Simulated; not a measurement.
# BePd (Pm-3m): a series of runs

One crystal, BePd, is run at these levels: PBE+D4, LDA, LDA+U; tasks: relaxation of cell and atoms.

Program: an electronic-structure code. These are calculated values, not measurements. Logs are shortened: lines on timing, memory, paths and dates and some standing lists are left out, and cuts for length are marked.

### Step 1. The structure

Symmetry: Pm-3m, No. 221, cubic system. The conventional cell has a = 2.813 Å, b = 2.813 Å, c = 2.813 Å, α = 90.00°, β = 90.00°, γ = 90.00°. Pd (site symmetry m-3m) has 8 Be at 2.44 Å as nearest neighbours. Be (site symmetry m-3m) is surrounded by 8 Pd at 2.44 Å.

### Step 2. Relaxation of cell and atoms, PBE+D4

Contents of input.yaml:

```yaml
crystal:
  lattice:
    - [2.813, 0.0, 0.0]
    - [0.0, 2.813, 0.0]
    - [0.0, 0.0, 2.813]
  atoms:
    - { symbol: Pd, position: [0.5, 0.5, 0.5] }
    - { symbol: Be, position: [0.0, 0.0, 0.0] }
kpoints:
  mp_grid: { grid: [9, 9, 9] }
scf:
  occupations: { method: fermi_dirac, width: 0.05 }
hamiltonian:
  xc: pbe
  dispersion: d4
  pseudopotentials: { kind: all_electron, lapw: { basis_error: 0.001 } }
output:
  forces: true
  stress: true
relax:
  f_tol: 0.02
  max_steps: 60
  cell: {}
```

Potentials or basis: all-electron LAPW, scalar-relativistic.

The run is started by

```console
dft run input.yaml --threads 1 --pin off --max-ram 3072MiB --backend cpu --events-out ev --progress --plain --runs-dir out
```

The log of the run:

```text
Warning: RAYON_NUM_THREADS=1 ignored (pool sized by the plan → 1); use --threads N
The last accepted step is kept in <dir> (removed where the run ends without a failure and the disk answers)
LAPW: plane waves up to 8.445 Å⁻¹, error target 1.0e-3 eV per atom; small_component_spin mean_spin; Be in spheres of 0.999 Å, 4 of its electrons in bands, Dirac shells []; Pd in spheres of 1.364 Å, 28 of its electrons in bands, Dirac shells [] (how accurate: hamiltonian.pseudopotentials.lapw.basis_error, Limitations)
Engine: dft, aarch64-unknown-linux-gnu
Pseudopotentials: kind: all_electron
Pseudopotential: Pd, LAPW, valence charge 28, lapw/all_electron/scalar/gaussian/Pd, Koelling and Harmon's equation, gaussian nucleus
Pseudopotential: Be, LAPW, valence charge 4, lapw/all_electron/scalar/gaussian/Be, Koelling and Harmon's equation, gaussian nucleus
Functional definition: PBE
  parameter kappa = 0.804
  parameter beta = 0.06672455060314922
  exchange = pbe_x(kappa = kappa, mu = beta*pi^2/3)
  correlation = pbe_c(beta = beta)
Crystal: 2 atoms, lattice volume = 22.259 Å³
Basis set: ecut = 271.7039202716523 eV, 251 PW (Γ), exchange–correlation at level 2
Bands: 20, of which v1, the nominal top of the filled ones, is band 16 counted from 1 (15 counted from 0)
Symmetry: 48 space group operations
Space group: Pm-3m (ITA 221), of the structure as read, at distance tolerance 2.8e-5 Å
k-points: 35 of 729
Non-local potential: Pd, projectors of the file, none
Non-local potential: Be, projectors of the file, none
Initial density: superposition of atomic densities (chi_scale 0.1, normalization cell, long waves kept (reshape's long-wave potential 0.00 eV rms))
Initial wavefunctions: plane waves of lowest kinetic energy (no species holds an atomic orbital)
Functional: x = pbe(κ = 0.804, μ = 0.2195149727645171), c = pbe(β = 0.06672455060314922)
iter 1 solved again at ethr=1.02e-2 eV; its pass at ethr=1.00e-1 eV (dr2=3.25e0 eV) is discarded
SCF iter   1: F=—  HF=-137713.420498 eV  |F-HF|=—  |Δ(HF+E_count)|=         —  Δρ=1.05e-1  dr2=3.25e0  ethr=1.02e-2  ⟨swp⟩=2.0  Hψ=4479  notcnv=0
preconditioner: auto → none  [metal: Δε(μ)=0.106 eV  Ē_g=9.632 eV  σ=0.050 eV  W_gap=0.48  n_scr=6 (ndim 8)  ℏωp=27.3 eV  f_vac=0.000  D(μ)=0.60/eV (n_scr^D=0)  sad-step TF]
iter 2 solved again at ethr=9.35e-4 eV; its pass at ethr=1.02e-2 eV (dr2=2.99e-1 eV) is discarded
SCF iter   2: F=—  HF=-137712.014397 eV  |F-HF|=—  |Δ(HF+E_count)|=    1.41e0  Δρ=3.54e-2  dr2=2.99e-1  ethr=9.35e-4  ⟨swp⟩=2.0  Hψ=3440  notcnv=0
SCF iter   3: F=—  HF=-137710.380549 eV  |F-HF|=—  |Δ(HF+E_count)|=    1.63e0  Δρ=7.71e-3  dr2=1.36e-2  ethr=9.35e-4  ⟨swp⟩=2.9  Hψ=1962  notcnv=0
SCF iter   4: F=—  HF=-137710.363656 eV  |F-HF|=—  |Δ(HF+E_count)|=   1.69e-2  Δρ=2.76e-3  dr2=1.43e-3  ethr=4.26e-5  ⟨swp⟩=2.0  Hψ=1961  notcnv=0
SCF iter   5: F=—  HF=-137710.363296 eV  |F-HF|=—  |Δ(HF+E_count)|=   3.60e-4  Δρ=6.46e-4  dr2=1.45e-4  ethr=4.45e-6  ⟨swp⟩=2.0  Hψ=1949  notcnv=0
SCF iter   6: F=—  HF=-137710.363229 eV  |F-HF|=—  |Δ(HF+E_count)|=   6.69e-5  Δρ=1.93e-4  dr2=1.31e-5  ethr=4.53e-7  ⟨swp⟩=2.0  Hψ=1932  notcnv=0
SCF iter   7: F=—  HF=-137710.363224 eV  |F-HF|=—  |Δ(HF+E_count)|=   4.73e-6  Δρ=1.74e-5  dr2=9.84e-8  ethr=4.10e-8  ⟨swp⟩=2.0  Hψ=1933  notcnv=0
SCF iter   8: F=-137710.363224 eV  HF=-137710.363224 eV  |F-HF|=8.00e-9  |Δ(HF+E_count)|=   7.80e-8  Δρ=3.33e-6  dr2=3.63e-9  ethr=3.08e-10  ⟨swp⟩=2.2  Hψ=1941  notcnv=0
SCF 1 converged in 8 iterations: F = -137710.363224 eV  dr2 = 3.63e-9
relax step   1: F+E_penalty+E_count = -137710.36322388 eV  Δ(F+E_penalty+E_count) = +0.000e0 eV  max|allowed force component| = 2.794e-31 eV/Å  Δτ_max = 0.0000 Å  P = -1.438 GPa  Ω = 22.259 Å³  (8 SCF iters, accepted)
Crystal: 2 atoms, lattice volume = 22.054 Å³
Basis set: ecut = 273.38323999209774 eV, 251 PW (Γ), exchange–correlation at level 2
Initial density: handed on by an earlier stage of this run
Initial wavefunctions: those handed on with the density
iter 1 solved again at ethr=4.16e-7 eV; its pass at ethr=1.00e-1 eV (dr2=1.33e-4 eV) is discarded
SCF iter   1: F=—  HF=-137710.364029 eV  |F-HF|=—  |Δ(HF+E_count)|=         —  Δρ=5.67e-4  dr2=1.11e-4  ethr=4.16e-7  ⟨swp⟩=4.0  Hψ=3547  notcnv=0
preconditioner: auto → none  [insulator: Δε(μ)=0.209 eV  Ē_g=10.861 eV  σ=0.050 eV  W_gap=0.62  n_scr=6 (ndim 8)  ℏωp=27.4 eV  f_vac=0.000  D(μ)=0.86/eV (n_scr^D=6)  ε∞_Penn≈7.4]
iter 2 solved again at ethr=9.92e-9 eV; its pass at ethr=3.47e-7 eV (dr2=3.17e-6 eV) is discarded
SCF iter   2: F=—  HF=-137710.363991 eV  |F-HF|=—  |Δ(HF+E_count)|=   3.78e-5  Δρ=1.06e-4  dr2=3.16e-6  ethr=9.92e-9  ⟨swp⟩=2.0  Hψ=3339  notcnv=0
SCF iter   3: F=—  HF=-137710.363988 eV  |F-HF|=—  |Δ(HF+E_count)|=   2.48e-6  Δρ=1.54e-4  dr2=7.71e-6  ethr=9.86e-9  ⟨swp⟩=2.1  Hψ=1934  notcnv=0
SCF iter   4: F=-137710.363983 eV  HF=-137710.363983 eV  |F-HF|=1.45e-8  |Δ(HF+E_count)|=   5.09e-6  Δρ=7.17e-6  dr2=7.24e-9  ethr=9.86e-9  ⟨swp⟩=2.3  Hψ=1945  notcnv=0
SCF 2 converged in 4 iterations: F = -137710.363983 eV  dr2 = 7.24e-9
relax step   2: F+E_penalty+E_count = -137710.36398320 eV  Δ(F+E_penalty+E_count) = -7.593e-4 eV  max|allowed force component| = 9.244e-32 eV/Å  Δτ_max = 0.0000 Å  P = +0.264 GPa  Ω = 22.054 Å³  (4 SCF iters, accepted)
Crystal: 2 atoms, lattice volume = 22.086 Å³
Basis set: ecut = 273.12265772457965 eV, 251 PW (Γ), exchange–correlation at level 2
iter 1 solved again at ethr=9.73e-9 eV; its pass at ethr=1.00e-1 eV (dr2=3.11e-6 eV) is discarded
SCF iter   1: F=—  HF=-137710.364010 eV  |F-HF|=—  |Δ(HF+E_count)|=         —  Δρ=8.36e-5  dr2=2.43e-6  ethr=9.73e-9  ⟨swp⟩=4.9  Hψ=3567  notcnv=0
preconditioner: auto → none  [insulator: Δε(μ)=0.206 eV  Ē_g=10.853 eV  σ=0.050 eV  W_gap=0.61  n_scr=6 (ndim 8)  ℏωp=27.4 eV  f_vac=0.000  D(μ)=0.86/eV (n_scr^D=6)  ε∞_Penn≈7.4]
iter 2 solved again at ethr=1.58e-10 eV; its pass at ethr=7.58e-9 eV (dr2=5.07e-8 eV) is discarded
SCF iter   2: F=—  HF=-137710.364009 eV  |F-HF|=—  |Δ(HF+E_count)|=   9.99e-7  Δρ=1.45e-5  dr2=5.04e-8  ethr=1.58e-10  ⟨swp⟩=2.0  Hψ=3339  notcnv=0
SCF iter   3: F=—  HF=-137710.364009 eV  |F-HF|=—  |Δ(HF+E_count)|=   7.78e-8  Δρ=2.17e-5  dr2=1.57e-7  ethr=1.57e-10  ⟨swp⟩=2.1  Hψ=1937  notcnv=0
SCF iter   4: F=-137710.364009 eV  HF=-137710.364009 eV  |F-HF|=7.86e-10  |Δ(HF+E_count)|=   1.12e-7  Δρ=6.27e-7  dr2=1.12e-10  ethr=1.57e-10  ⟨swp⟩=2.5  Hψ=1958  notcnv=0
SCF 3 converged in 4 iterations: F = -137710.364009 eV  dr2 = 1.12e-10
relax step   3: F+E_penalty+E_count = -137710.36400873 eV  Δ(F+E_penalty+E_count) = -2.553e-5 eV  max|allowed force component| = 1.952e-31 eV/Å  Δτ_max = 0.0000 Å  P = -0.004 GPa  Ω = 22.086 Å³  (4 SCF iters, accepted)
iter 1 solved again at ethr=1.00e-12 eV; its pass at ethr=1.00e-1 eV (dr2=8.25e-11 eV) is discarded
SCF iter   1: F=—  HF=-137710.364009 eV  |F-HF|=—  |Δ(HF+E_count)|=         —  Δρ=6.25e-7  dr2=1.09e-10  ethr=5.60e-12 (applied; sched 1.00e-12)  ⟨swp⟩=5.4  Hψ=4009  notcnv=0  reapply=4
SCF iter   2: F=-137710.364009 eV  HF=-137710.364009 eV  |F-HF|=5.82e-11  |Δ(HF+E_count)|=   1.27e-8  Δρ=5.29e-7  dr2=9.39e-11  ethr=4.16e-12 (applied; sched 1.00e-12)  ⟨swp⟩=3.0  Hψ=2045  notcnv=0
SCF 4 converged in 2 iterations: F = -137710.364009 eV  dr2 = 9.39e-11
relax step   4: F+E_penalty+E_count = -137710.36400889 eV  Δ(F+E_penalty+E_count) = -1.643e-7 eV  max|allowed force component| = 1.767e-31 eV/Å  Δτ_max = 0.0000 Å  P = -0.004 GPa  Ω = 22.086 Å³  stress off target by 4.32e-3 GPa  SCF on the basis re-selected at this cell (its energy is not comparable with the rows above)  (2 SCF iters)
basis re-selected at this cell: Δ(F+E_penalty+E_count) = -1.643e-7 eV, ΔP = +0.000 GPa vs the last step (what re-selecting the basis moved, after the strain that the cell walked since its last selection, with what the two solves' SCF thresholds leave and, on support functions, any second-order correction that the steps lacked; it is no measure of the basis error at this ecutwfc). This SCF's stress stands 4.32e-3 GPa from its target on what of the cell is left free (relax.cell.stress_tol is 5.00e-2 GPa) and its largest allowed force component is 1.77e-31 eV/Å (relax.f_tol is 2.00e-2 eV/Å): within both
SCF converged after 2 iterations
Free energy (F): -137710.364009 eV
Harris-Foulkes:  -137710.364009 eV  (|F-HF|=5.82e-11)
Internal energy: -137710.356912 eV  (E = F + TS)
E sigma→0 (E₀):  -137710.360460 eV
Entropy (-TS):   -0.007097 eV (-3.549 meV/atom)
Fermi energy:    18.490199 eV
--- Per-component energies (eV) ---
  E_band       = -3398.749477
  E_kinetic    = 143698.840723
  E_xc         = -4002.604252
  E_electrostatic = -277405.971754  (all electrons and nuclei)
  E_disp       = -0.621628  (pairwise vdW)
  E_smearing   = -0.007097  (= −TS)
  E_closure    = 0.000000  (closes the sum)
  E_atoms      = -137701.142799  (free atoms, spherical and without spin; not in F)
  Σ components = -137710.364009   (vs F -137710.364009, Δ=0.00e0)
  Basis errors (estimates in eV, not in F): energy 1.8e-4 per atom: plane waves 1.4e-4 (7.5e-5 summed), levels above the bands 2.2e-63, relativity 3.6e-8, radial functions 3.9e-5, core shells 7.8e-8; eigenvalues (radial functions only) 2.5e-6; not estimated: angular momenta, meshes, grids; target (lapw.basis_error) 1.0e-3; muffin-tin radii Be 0.996 Å, Pd 1.361 Å
--- Forces (eV/Å), atoms counted from 1 ---
  atom   1  Pd    -0.00000000    -0.00000000     0.00000000
  atom   2  Be     0.00000000    -0.00000000    -0.00000000
  max |Σ_I F_I| component: 3.04e-31 eV/Å
--- Stress (GPa, compression-positive) ---
       -0.004320       0.000000      -0.000000
        0.000000      -0.004320       0.000000
       -0.000000       0.000000      -0.004320
  P = ⅓ Tr σ = -0.0043 GPa (-0.043 kbar)
--- Relaxed structure (3 steps of the walk, 3 accepted, 1 SCFs on fresh bases) ---
  F+E_penalty+E_count = -137710.36400889 eV   max|allowed force component| = 1.767e-31 eV/Å   (the final SCF, on the basis selected at the relaxed cell)
  cell:  # Å, volume = 22.0860 Å³
    - [2.8056844138580126, 4.81482486096809e-35, 6.419766481290787e-35]
    - [4.81482486096809e-35, 2.8056844138580126, 0.0]
    - [6.419766481290786e-35, 0.0, 2.8056844138580126]
  atoms:
    - { symbol: Pd, position: [0.5, 0.5, 0.5] }
    - { symbol: Be, position: [-2.6350755288502273e-49, 1.7829514978698892e-37, 1.7829514978699402e-37] }
```

Run time: 12 s. Hardware: 1 thread of Arm Neoverse V2, shared host; peak memory 0.29 GiB.

Results:

| Quantity | Value |
| --- | --- |
| Free energy | -137710.3640 eV |
| Relaxed volume | 11.04 Å³/atom |
| Relaxed cell | a = 2.806 Å, b = 2.806 Å, c = 2.806 Å, α = 90.00°, β = 90.00°, γ = 90.00° |
| Space group after relaxing (to 0.05 Å) | Pm-3m (No. 221) |
| Energy gained by relaxing | 0.4 meV/atom |
| Ionic steps | 4 |
| Pressure after relaxing | 0.0 GPa |

The path:
```tsv
step	energy change (eV)	largest force (eV/Å)	volume (Å³)
1	0.0000	0.0000	22.26
2	-0.0008	0.0000	22.05
3	-0.0008	0.0000	22.09
4	-0.0008	0.0000	22.09
```

Final structure:
```
CELL_PARAMETERS angstrom
2.80568 0.00000 0.00000
0.00000 2.80568 0.00000
0.00000 0.00000 2.80568
ATOMIC_POSITIONS crystal
Pd 0.50000 0.50000 0.50000
Be 0.00000 0.00000 0.00000
```

### Step 3. Relaxation of cell and atoms, LDA

input.yaml: that of step 2 with these lines changed.

```diff
@@ -13,4 +13,3 @@
 hamiltonian:
-  xc: pbe
-  dispersion: d4
+  xc: lda
   pseudopotentials: { kind: all_electron, lapw: { basis_error: 0.001 } }
@@ -20,3 +19,3 @@
 relax:
-  f_tol: 0.02
+  f_tol: 0.005
   max_steps: 60
```

Potentials or basis: all-electron LAPW, scalar-relativistic.

The run is started by

```console
dft run input.yaml --threads 1 --pin off --max-ram 3072MiB --backend cpu --events-out ev --progress --plain --runs-dir out
```

It took 13 s on 1 thread of Arm Neoverse V2, shared host; peak memory 0.28 GiB.

The run converged. Its results:

```yaml
Free_energy: -137577.2409 eV
Relaxed_volume: 10.65 Å³/atom
Relaxed_cell: a = 2.772 Å, b = 2.772 Å, c = 2.772 Å, α = 90.00°, β = 90.00°, γ = 90.00°
Space_group_after_relaxing_to_0.05_Å: Pm-3m (No. 221)
Energy_gained_by_relaxing: 12.6 meV/atom
Ionic_steps: 5
Pressure_after_relaxing: 0.0 GPa
```

The path:
| step | energy change (eV) | largest force (eV/Å) | volume (Å³) |
| --- | --- | --- | --- |
| 1 | 0.0000 | 0.0000 | 22.26 |
| 2 | -0.0240 | 0.0000 | 21.11 |
| 3 | -0.0253 | 0.0000 | 21.32 |
| 4 | -0.0253 | 0.0000 | 21.31 |
| 5 | -0.0253 | 0.0000 | 21.31 |

Final structure:
```yaml
crystal:
  lattice:
    - [2.77240, 0.00000, 0.00000]
    - [0.00000, 2.77240, 0.00000]
    - [0.00000, 0.00000, 2.77240]
  atoms:
    - { symbol: Pd, position: [0.50000, 0.50000, 0.50000] }
    - { symbol: Be, position: [0.00000, 0.00000, 0.00000] }
```

LDA usually gives volumes a few per cent too small. Zero-point motion and thermal expansion aren't in these numbers.

### Step 4. Relaxation of cell and atoms, LDA+U

input.yaml: that of step 3 with these lines changed.

```diff
@@ -15,2 +15,6 @@
   pseudopotentials: { kind: all_electron, lapw: { basis_error: 0.001 } }
+  hubbard:
+    sites: [{ species: Pd, l: d, u_eff: 2 }]
+    double_counting: fll
+    projectors: ortho-atomic
 output:
@@ -18,4 +22,5 @@
   stress: true
+  hubbard: {}
 relax:
-  f_tol: 0.005
+  f_tol: 0.02
   max_steps: 60
```

Potentials or basis: all-electron LAPW, scalar-relativistic.

The run is started by

```console
dft run input.yaml --threads 1 --pin off --max-ram 3072MiB --backend cpu --events-out ev --progress --plain --runs-dir out
```

The log of the run:

```text
Warning: RAYON_NUM_THREADS=1 ignored (pool sized by the plan → 1); use --threads N
The last accepted step is kept in <dir> (removed where the run ends without a failure and the disk answers)
Pd: projections on atomic orbitals take those of the free atom 1s2 2s2 2p6 3s2 3p6 3d10 4s2 4p6 4d10, of charge +0.00 (hamiltonian.pseudopotentials.projection_atoms)
Be: projections on atomic orbitals take those of the free atom 1s2 2s2, of charge +0.00 (hamiltonian.pseudopotentials.projection_atoms)
LAPW: plane waves up to 8.441 Å⁻¹, error target 1.0e-3 eV per atom; small_component_spin mean_spin; Be in spheres of 0.999 Å, 4 of its electrons in bands, Dirac shells []; Pd in spheres of 1.364 Å, 28 of its electrons in bands, Dirac shells [] (how accurate: hamiltonian.pseudopotentials.lapw.basis_error, Limitations)
Engine: dft, aarch64-unknown-linux-gnu
Pseudopotentials: kind: all_electron
Pseudopotential: Pd, LAPW, valence charge 28, lapw/all_electron/scalar/gaussian/Pd, Koelling and Harmon's equation, gaussian nucleus
Pseudopotential: Be, LAPW, valence charge 4, lapw/all_electron/scalar/gaussian/Be, Koelling and Harmon's equation, gaussian nucleus
Functional definition: SPW92
  exchange = slater_x
  correlation = pw_c
Crystal: 2 atoms, lattice volume = 22.259 Å³
[... 82 lines left out ...]
--- Forces (eV/Å), atoms counted from 1 ---
  atom   1  Pd     0.00000000    -0.00000000     0.00000000
  atom   2  Be     0.00000000    -0.00000000    -0.00000000
  max |Σ_I F_I| component: 2.51e-31 eV/Å
--- Stress (GPa, compression-positive) ---
       -0.000554       0.000000      -0.000000
        0.000000      -0.000554       0.000000
       -0.000000       0.000000      -0.000554
  P = ⅓ Tr σ = -0.0006 GPa (-0.006 kbar)
--- Band table (eV; the first three rows and the last of 35) ---
  k-point 0: bands = ["-306.6926", "-306.6926", "-306.6796", "-306.6796", "-306.6796", "-80.2218", "-66.1351", "-31.8518", "-31.8518", "-31.8518", "8.9792", "12.2739", "12.2739", "15.8210", "15.8210", "15.8210", "24.2837", "24.2837", "24.2837", "33.7334"]
  k-point 1: bands = ["-306.6926", "-306.6926", "-306.6796", "-306.6796", "-306.6796", "-80.2217", "-66.1332", "-31.8780", "-31.8497", "-31.8497", "9.2182", "12.3318", "12.4113", "15.5702", "15.5702", "15.8391", "23.4622", "24.7535", "24.7535", "33.2665"]
  k-point 2: bands = ["-306.6926", "-306.6926", "-306.6796", "-306.6796", "-306.6796", "-80.2216", "-66.1292", "-31.9433", "-31.8441", "-31.8441", "9.8299", "12.4827", "12.8193", "15.0124", "15.0124", "15.8853", "21.7692", "25.9674", "25.9674", "32.2067"]
  k-point 34: bands = ["-306.6926", "-306.6926", "-306.6796", "-306.6796", "-306.6796", "-80.2207", "-66.0849", "-32.0168", "-32.0163", "-32.0163", "11.4429", "11.5197", "11.5197", "16.8058", "16.8058", "22.6128", "24.0760", "24.2998", "24.2998", "26.8098"]
Occupation matrices written to <dir>
--- Relaxed structure (4 steps of the walk, 4 accepted, 1 SCFs on fresh bases) ---
  F+E_penalty+E_count = -137576.88745621 eV   max|allowed force component| = 7.190e-32 eV/Å   (the final SCF, on the basis selected at the relaxed cell)
  cell:  # Å, volume = 21.2852 Å³
    - [2.771355991439912, -2.407412430484045e-35, 6.419766481290786e-35]
    - [-8.827178911774832e-35, 2.771355991439912, 0.0]
    - [3.2098832406453924e-34, 0.0, 2.771355991439912]
  atoms:
    - { symbol: Pd, position: [0.5, 0.5, 0.5] }
    - { symbol: Be, position: [4.78367557545118e-48, 3.5659029957401636e-36, 4.279083594888099e-36] }
--- Occupation matrices: 1 shell (run DFT+U table (ortho-atomic); ε = 1.72e-3) ---
  Pd0 d_4D: site group Oh (m-3m)
  Pd0 d_4D -      Tr n = 4.8269  λ = 0.958 0.958 0.970 0.970 0.970  [2× z2 0.50 (Eg 1.00) Eg(1.00) | 3× xz 0.33 (T2g 1.00) T2g(1.00)]
  Tr n, λ and their labels are of the run-group-symmetrised matrices; stabiliser: 96 of 96 elements of G0×{1,Θ} (closed), max defect 5.2e-15 at τ = 3.6e-4
```

Wall time 18 s (1 thread of Arm Neoverse V2, shared host); peak memory 0.3 GiB.

Results:

```
Free energy                            : -137576.8875 eV
Relaxed volume                         : 10.64 Å³/atom
Relaxed cell                           : a = 2.771 Å, b = 2.771 Å, c = 2.771 Å, α = 90.00°, β = 90.00°, γ = 90.00°
Space group after relaxing (to 0.05 Å) : Pm-3m (No. 221)
Energy gained by relaxing              : 13.3 meV/atom
Ionic steps                            : 5
Pressure after relaxing                : 0.0 GPa
Band gap on the k mesh                 : none (metal or under the smearing width)
```

The path:
```tsv
step	energy change (eV)	largest force (eV/Å)	volume (Å³)
1	0.0000	0.0000	22.26
2	-0.0254	0.0000	21.08
3	-0.0266	0.0000	21.30
4	-0.0266	0.0000	21.29
5	-0.0266	0.0000	21.29
```

Final structure:
```
Pd Be
1.0
     2.77136    0.00000    0.00000
     0.00000    2.77136    0.00000
     0.00000    0.00000    2.77136
Pd Be
1 1
Direct
  0.50000 0.50000 0.50000
  0.00000 0.00000 0.00000
```

Levels at points of the mesh, in eV from the Fermi level:
```
           k point  band 14  band 15  band 16  band 17  band 18  band 19
(0.00, 0.00, 0.00)    -3.20    -3.20    -3.20     5.26     5.26     5.26
```

Caveat: U is the effective U less J, on atomic orbitals that reach past the spheres; U without spin polarisation on a metal has little footing; the U is typed as a test and isn't derived for this compound. Zero-point motion and thermal expansion aren't in these numbers.

### Step 5. The runs side by side

```tsv
level	U	pressure (GPa)	relaxed volume (Å³/atom)
PBE+D4	-	0.0	11.04
LDA	-	0.0	10.65
LDA+U	Pd d U = 2 eV	0.0	10.64
```

Alike in all rows: task relaxation of cell and atoms; potentials or basis all-electron LAPW, scalar-relativistic; no spin polarisation; cell relaxed; k mesh 9 × 9 × 9; smearing fermi-dirac 0.05 eV; basis error allowed 0.001 eV/atom.

Caveats: U is the effective U less J, on atomic orbitals that reach past the spheres (some runs); U without spin polarisation on a metal has little footing (some runs); the U is typed as a test and isn't derived for this compound (some runs).

Compare energies only between runs with the same functional and basis.
